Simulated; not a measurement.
A crystal relaxed with r2SCAN in a plane-wave code has space group F-43m (No. 216) and a = 5.357 Å.

```tsv
atom	site	x	y	z
Cu	4c	0.2500	0.2500	0.2500
Xx	4b	0.5000	0.5000	0.5000
```

The r2SCAN gap is direct at Γ: 0.97 eV. With HSE06 the gap is 2.41 eV and direct, at Γ. Meshes: r2SCAN 8×8×8, HSE06 6×6×6. r2SCAN's ε∞ is 4.5 in all directions.

Q: Which element is Xx?
A. Br
B. Cl
C. F
D. H

A: B. Xx is Cl: CuCl (F-43m) from a database of computed structures. Cu is surrounded by 4 Cl at 2.32 Å; Cl is surrounded by 4 Cu at 2.32 Å.

No spin polarisation and no zero-point or thermal motion.

The meshes of the hybrids are coarse, so their gaps aren't converged to the digits shown.

Cost: 8 timed runs behind this (inputs of 2 atoms) needed 1.7 to 65 s of wall time each (median 8.6 s), on 2 threads of Intel Xeon 6975P-C (Granite Rapids). The hosts were shared with other jobs. The program was a development build.
